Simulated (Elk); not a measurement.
# Energy loss in LaAs (Fm-3m) at finite momentum

```
CELL_PARAMETERS angstrom
0.00000 3.07550 3.07550
3.07550 0.00000 3.07550
3.07550 3.07550 0.00000
ATOMIC_POSITIONS crystal
La 0.50000 0.50000 0.50000
As 0.00000 0.00000 0.00000
```

Level of theory, where no other is named: LDA, all-electron APW+lo in Elk 11.2.3 with local patches, scalar-relativistic. k mesh 6×6×6, line width of 0.109 eV, RKmax 7.5. Cell and positions are as listed in the database, not relaxed. The structure is one entry of a database and needn't be the stable phase.

Random-phase approximation with local fields up to 2.2 bohr⁻¹ and an energy cutoff (emaxrf) of 31 eV, q along [111], window to 20 eV, curves smoothed by a further Gaussian of 0.3 eV.

Where does the highest loss peak inside the window lie at each momentum transfer?

| q (Å⁻¹) | peak (eV) | height |
| --- | --- | --- |
| 0.295 | 13.53 | 1.32 |
| 0.590 | 15.75 | 1.11 |
| 0.885 | 16.20 | 1.04 |

The highest peak can change from one feature to another as q grows.

Tabulate −Im 1/ε(q, E).

| E (eV) | q = 0.29 | q = 0.59 | q = 0.88 |
| --- | --- | --- | --- |
| 0.6 | 0.021 | 0.002 | 0.001 |
| 1.0 | 0.042 | 0.005 | 0.003 |
| 1.4 | 0.045 | 0.014 | 0.008 |
| 1.8 | 0.043 | 0.031 | 0.017 |
| 2.2 | 0.066 | 0.046 | 0.029 |
| 2.6 | 0.076 | 0.058 | 0.041 |
| 3.0 | 0.070 | 0.077 | 0.062 |
| 3.4 | 0.081 | 0.099 | 0.093 |
| 3.8 | 0.090 | 0.114 | 0.121 |
| 4.2 | 0.090 | 0.112 | 0.133 |
| 4.6 | 0.090 | 0.100 | 0.128 |
| 5.0 | 0.098 | 0.100 | 0.134 |
| 5.4 | 0.109 | 0.104 | 0.139 |
| 5.8 | 0.117 | 0.109 | 0.126 |
| 6.2 | 0.129 | 0.119 | 0.127 |
| 6.6 | 0.134 | 0.125 | 0.133 |
| 7.0 | 0.126 | 0.125 | 0.124 |
| 7.4 | 0.131 | 0.140 | 0.142 |
| 7.8 | 0.145 | 0.168 | 0.199 |
| 8.2 | 0.160 | 0.238 | 0.255 |
| 8.6 | 0.261 | 0.357 | 0.325 |
| 9.0 | 0.402 | 0.422 | 0.352 |
| 9.4 | 0.506 | 0.431 | 0.327 |
| 9.8 | 0.617 | 0.464 | 0.351 |
| 10.2 | 0.724 | 0.582 | 0.393 |
| 10.6 | 0.838 | 0.641 | 0.392 |
| 11.0 | 0.835 | 0.564 | 0.418 |
| 11.4 | 0.749 | 0.574 | 0.492 |
| 11.8 | 0.788 | 0.742 | 0.657 |
| 12.2 | 1.024 | 0.976 | 0.781 |
| 12.6 | 1.186 | 1.109 | 0.763 |
| 13.0 | 1.285 | 1.052 | 0.672 |
| 13.4 | 1.317 | 0.966 | 0.584 |
| 13.8 | 1.295 | 0.904 | 0.562 |
| 14.2 | 1.179 | 0.822 | 0.552 |
| 14.6 | 1.179 | 0.817 | 0.506 |
| 15.0 | 1.196 | 0.928 | 0.527 |
| 15.4 | 1.222 | 1.072 | 0.701 |
| 15.8 | 1.136 | 1.112 | 0.936 |
| 16.2 | 0.960 | 1.055 | 1.039 |
| 16.6 | 0.916 | 1.016 | 0.999 |
| 17.0 | 0.934 | 0.957 | 0.933 |
| 17.4 | 0.876 | 0.881 | 0.838 |
| 17.8 | 0.839 | 0.817 | 0.782 |
| 18.2 | 0.840 | 0.821 | 0.740 |
| 18.6 | 0.817 | 0.819 | 0.767 |
| 19.0 | 0.731 | 0.730 | 0.781 |
| 19.4 | 0.695 | 0.709 | 0.760 |
| 19.8 | 0.719 | 0.773 | 0.805 |

Known limits: coarse k mesh; this read-out of Elk was held against a second program or published values on a few crystals only; spectra summed at the mesh points alone; local fields cut at few waves; the k mesh is coarse, so small wiggles aren't features, and a higher peak can lie above the window.

Time and hardware: 3 timed runs behind this (inputs of 2 atoms) took 3.2 to 3.4 min of wall time each, on one thread of Intel Xeon Platinum 8223CL (Skylake/Cascade Lake). Launch command: `OMP_NUM_THREADS=1 elk`. The hosts were shared with other jobs.
